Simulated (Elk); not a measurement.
Ti: eigenvalues along the path

```
CELL_PARAMETERS angstrom
4.53672 0.00000 0.00000
-2.26836 3.92892 0.00000
0.00000 0.00000 2.80728
ATOMIC_POSITIONS crystal
Ti 0.00000 0.00000 0.00000
Ti 0.33333 0.66667 0.50000
Ti 0.66667 0.33333 0.50000
```

Atoms are numbered in the order listed.

Structure from Materials Project entry mp-72 (possibly hypothetical), not relaxed further. The listed cell was then made from it by scaling, straining or moving an atom.

All numbers below come from DFT, PBE, all-electron APW+lo, Dirac cores, scalar-relativistic bands in Elk 11.2.3 with local patches.

Sampling and basis: a Γ-centred 8×8×12 k mesh, Fermi–Dirac smearing of 0.0544 eV, R·Kmax = 8 on the mean sphere radius, lmax = 10, no spin polarisation; no run of a second program bears this one out, and levels, gaps and moments can depend on Elk's basis and start.

Path points, in fractions of the reciprocal vectors: Γ (0.000, 0.000, 0.000), M (0.500, 0.000, 0.000), K (0.333, 0.333, 0.000), A (0.000, 0.000, 0.500), L (0.500, 0.000, 0.500), H (0.333, 0.333, 0.500). Levels in eV from the Fermi level; bands 13 to 35, counted from the lowest band of the run. The gap is zero.

```
# k(1/Å) point b13 b14 b15 b16 b17 b18 b19 b20 b21 b22 b23 b24 b25 b26 b27 b28 b29 b30 b31 b32 b33 b34 b35
0.000 Γ -6.14 -2.01 -0.72 -0.72 -0.63 -0.63 -0.01 0.71 1.33 1.33 1.87 1.87 1.97 1.97 3.87 3.87 7.98 7.98 8.17 8.17 9.50 9.74 13.01
0.160 - -6.02 -2.01 -1.08 -0.84 -0.68 -0.38 0.13 0.73 1.25 1.42 1.63 1.67 2.23 2.26 3.74 3.85 6.82 6.94 8.79 9.26 9.93 10.24 13.25
0.320 - -5.67 -2.09 -1.53 -0.95 -0.87 0.01 0.25 0.73 1.02 1.40 1.55 1.67 2.54 2.63 3.39 3.80 5.65 5.89 8.93 10.47 10.70 11.65 13.90
0.480 - -5.12 -2.39 -2.04 -0.98 -0.77 0.18 0.40 0.68 0.75 1.21 1.57 2.03 2.84 2.87 3.05 3.71 4.66 4.95 9.00 11.69 11.84 13.14 14.88
0.640 - -4.42 -2.87 -2.55 -0.73 -0.58 -0.06 0.26 0.59 0.98 1.10 1.73 2.44 2.45 3.11 3.26 3.57 3.89 4.24 9.06 12.85 13.25 14.34 15.11
0.800 M -3.70 -3.57 -2.68 -0.43 -0.41 -0.36 0.06 0.56 1.06 1.18 1.98 2.10 2.74 3.27 3.35 3.46 3.48 3.94 9.08 13.61 14.48 14.65 14.67
0.953 - -3.67 -3.52 -2.71 -0.43 -0.35 -0.31 0.11 0.46 1.01 1.13 1.92 2.02 2.74 3.32 3.36 3.39 3.49 3.92 9.47 13.16 13.72 14.92 15.00
1.107 - -3.58 -3.38 -2.85 -0.36 -0.33 -0.15 0.23 0.24 0.67 1.31 1.76 1.83 2.77 3.18 3.39 3.40 3.55 3.86 10.47 12.44 12.85 15.25 15.43
1.261 K -3.46 -3.15 -3.15 -0.31 -0.31 -0.08 0.11 0.41 0.41 1.59 1.59 1.65 2.93 2.93 3.42 3.42 3.57 3.82 11.52 12.04 12.04 15.54 15.54
1.415 - -3.88 -3.07 -2.84 -0.47 -0.31 -0.02 0.21 0.32 0.54 1.45 1.47 2.01 2.64 3.32 3.35 3.38 3.59 3.92 11.00 11.30 13.38 15.12 15.26
1.569 - -4.56 -2.73 -2.45 -0.79 -0.34 0.01 0.37 0.45 0.58 1.37 1.39 2.31 2.46 3.17 3.19 3.66 3.97 4.30 10.41 10.63 14.02 14.14 14.84
1.723 - -5.20 -2.34 -1.99 -1.06 -0.40 -0.15 0.51 0.60 0.72 1.38 1.39 1.96 2.83 2.91 3.02 3.74 4.81 4.97 9.86 10.05 12.70 12.71 14.75
1.877 - -5.71 -2.07 -1.51 -1.11 -0.46 -0.34 0.35 0.71 1.03 1.47 1.48 1.65 2.56 2.57 3.42 3.81 5.81 5.87 9.38 9.56 11.27 11.29 13.84
2.031 - -6.03 -2.01 -1.04 -0.91 -0.52 -0.50 0.13 0.72 1.25 1.42 1.66 1.66 2.23 2.24 3.75 3.85 6.91 6.93 8.93 9.03 10.01 10.13 13.23
2.185 Γ -6.14 -2.01 -0.72 -0.72 -0.63 -0.63 -0.01 0.71 1.33 1.33 1.87 1.87 1.97 1.97 3.87 3.87 7.98 7.98 8.17 8.17 9.50 9.74 13.01
2.371 - -5.98 -1.89 -0.83 -0.83 -0.71 -0.71 0.20 0.85 1.28 1.28 1.85 1.85 2.09 2.09 3.80 3.80 8.09 8.09 8.31 8.31 9.51 9.73 12.15
2.558 - -5.51 -1.56 -1.12 -1.12 -0.91 -0.91 0.82 1.22 1.22 1.25 1.75 1.75 2.33 2.33 3.66 3.66 8.40 8.40 8.70 8.70 9.55 9.70 10.47
2.744 - -4.79 -1.49 -1.49 -1.19 -1.18 -1.18 1.21 1.21 1.56 1.56 1.76 1.91 2.60 2.60 3.57 3.57 8.66 8.82 8.82 9.24 9.24 9.59 9.77
2.931 - -3.89 -1.84 -1.84 -1.44 -1.44 -1.02 1.25 1.25 1.33 1.33 2.77 2.83 2.83 2.89 3.57 3.57 7.17 9.26 9.26 9.36 9.83 9.83 10.13
3.117 - -2.93 -2.08 -2.08 -1.62 -1.62 -1.26 1.15 1.15 1.28 1.28 2.99 2.99 3.60 3.60 3.74 3.93 5.94 9.02 9.62 9.62 10.35 10.35 10.79
3.304 A -2.21 -2.16 -2.16 -1.73 -1.68 -1.68 1.08 1.08 1.30 1.30 3.05 3.05 3.62 3.62 4.40 4.56 5.07 8.81 9.76 9.76 10.58 10.58 11.32
3.464 - -2.31 -2.13 -2.13 -1.76 -1.64 -1.46 1.02 1.14 1.27 1.28 3.05 3.08 3.40 3.58 4.37 4.49 5.15 8.66 9.59 9.70 10.33 10.62 11.27
3.624 - -2.39 -2.18 -2.04 -1.65 -1.53 -1.07 0.85 1.19 1.20 1.24 2.98 3.07 3.14 3.46 4.31 4.32 5.25 8.23 9.12 9.56 9.93 10.74 11.36
3.783 - -2.35 -2.35 -1.92 -1.39 -1.31 -0.73 0.63 1.04 1.14 1.21 2.62 3.14 3.22 3.26 4.11 4.24 5.24 7.70 8.63 9.46 9.69 10.88 11.53
3.943 - -2.49 -2.22 -1.80 -1.26 -0.90 -0.63 0.44 0.98 0.99 1.10 2.39 3.06 3.28 3.33 3.88 4.20 5.15 7.29 8.32 9.41 9.57 10.98 11.66
4.103 L -2.54 -2.14 -1.75 -1.21 -0.69 -0.66 0.36 0.84 1.00 1.09 2.31 2.98 3.31 3.53 3.69 4.19 5.10 7.14 8.21 9.40 9.54 11.02 11.70
4.257 - -2.59 -2.05 -1.64 -1.23 -0.77 -0.63 0.45 0.47 0.84 1.78 1.87 2.84 3.34 3.50 4.18 4.23 4.94 6.94 8.22 9.04 9.18 11.69 12.32
4.411 - -2.68 -1.80 -1.39 -1.26 -0.95 -0.80 0.32 0.69 0.83 1.23 2.38 2.50 3.43 3.79 4.15 4.51 4.95 6.39 8.23 8.55 8.83 12.90 13.53
4.565 H -2.72 -1.45 -1.45 -1.14 -1.14 -0.99 0.67 0.67 0.81 0.81 2.19 2.90 3.39 4.00 4.12 4.12 5.68 5.68 8.31 8.31 8.73 13.84 14.32
4.719 - -2.68 -1.84 -1.35 -1.16 -1.04 -0.90 0.37 0.76 0.83 1.20 2.34 2.49 3.44 3.89 4.22 4.39 4.98 6.39 8.31 8.46 8.81 13.20 13.73
4.873 - -2.56 -2.16 -1.57 -1.18 -1.16 -0.80 0.51 0.72 0.98 1.77 1.87 2.61 3.51 3.70 4.27 4.42 4.83 7.08 8.53 8.68 9.03 12.21 12.79
5.027 - -2.38 -2.35 -1.79 -1.45 -1.35 -0.84 0.77 0.88 1.15 1.40 2.38 2.86 3.42 3.56 4.22 4.30 5.14 7.72 8.91 8.96 9.37 11.43 12.00
5.180 - -2.39 -2.20 -1.99 -1.69 -1.52 -1.11 0.89 1.16 1.20 1.26 2.95 3.00 3.20 3.53 4.33 4.34 5.23 8.28 9.30 9.36 9.84 10.89 11.45
5.334 - -2.31 -2.15 -2.12 -1.76 -1.64 -1.48 1.02 1.13 1.27 1.27 3.05 3.08 3.42 3.59 4.38 4.50 5.15 8.67 9.62 9.68 10.33 10.63 11.28
5.488 A -2.21 -2.16 -2.16 -1.73 -1.68 -1.68 1.08 1.08 1.30 1.30 3.05 3.05 3.62 3.62 4.40 4.56 5.07 8.81 9.76 9.76 10.58 10.58 11.32
```

The Elk run behind this (3 atoms in its input) took 62 s on one thread of Intel Xeon Platinum 8375C (Ice Lake). The command was `OMP_NUM_THREADS=1 elk`. The host was shared with other jobs.
